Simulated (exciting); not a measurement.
**LiO: single point with RPBE**

Crystal: LiO.

```
CELL_PARAMETERS angstrom
2.67161 0.00000 0.00000
0.00000 2.67161 0.00000
0.00000 0.00000 2.13188
ATOMIC_POSITIONS crystal
O 0.50000 0.50000 0.50000
Li 0.00000 0.00000 0.00000
```

The cell comes from a database or a generator and needn't be the stable form of this composition.

- Program: exciting sodium
- Task: single point
- Functional: RPBE
- Potentials or basis: all-electron LAPW+lo, shipped species files, valence relativity zora
- rgkmax: 7.5
- k mesh: 10 × 10 × 12
- Occupations: gaussian, width 0.1 eV
- Spin: no spin polarisation

```json
{
  "Band gap on the k mesh": "none (metal or under the smearing width)",
  "All electrons inside the program's atomic spheres": "O 6.53; Li 2.14 (radii O 1.45, Li 1.7 bohr)",
  "Density of states at the Fermi level": "1.09 states/eV per cell"
}
```

Levels at points of the mesh, in eV from the Fermi level:
| k point | band 1 | band 2 | band 3 | band 4 | band 5 | band 6 | band 7 | band 8 |
| --- | --- | --- | --- | --- | --- | --- | --- | --- |
| (0.00, 0.00, 0.00) | -44.08 | -18.45 | -1.33 | -1.33 | 1.85 | 8.64 | 14.94 | 19.21 |
| (0.50, 0.00, 0.00) | -44.04 | -17.93 | -4.60 | -0.73 | 2.06 | 9.61 | 14.49 | 16.09 |
| (0.50, 0.50, 0.00) | -44.01 | -17.15 | -4.50 | -4.50 | 2.22 | 11.53 | 14.51 | 14.51 |
| (0.00, 0.00, 0.50) | -43.87 | -16.09 | -5.36 | 0.23 | 0.23 | 8.79 | 16.83 | 18.77 |
| (0.50, 0.00, 0.50) | -43.85 | -15.41 | -5.03 | -2.92 | 0.53 | 12.65 | 12.95 | 15.56 |
| (0.50, 0.50, 0.50) | -43.83 | -14.86 | -4.17 | -1.79 | -1.79 | 9.23 | 10.67 | 10.67 |

Wall time 2.9 min on 1 thread of Arm Neoverse V2, with other jobs on the host, peak memory 0.12 GiB.

Caveat: the log's total energy holds no entropy term; the free energy is that total less TS from the occupations; an odd number of electrons without spin polarisation forces a metal; a magnetic or distorted state may lie lower.
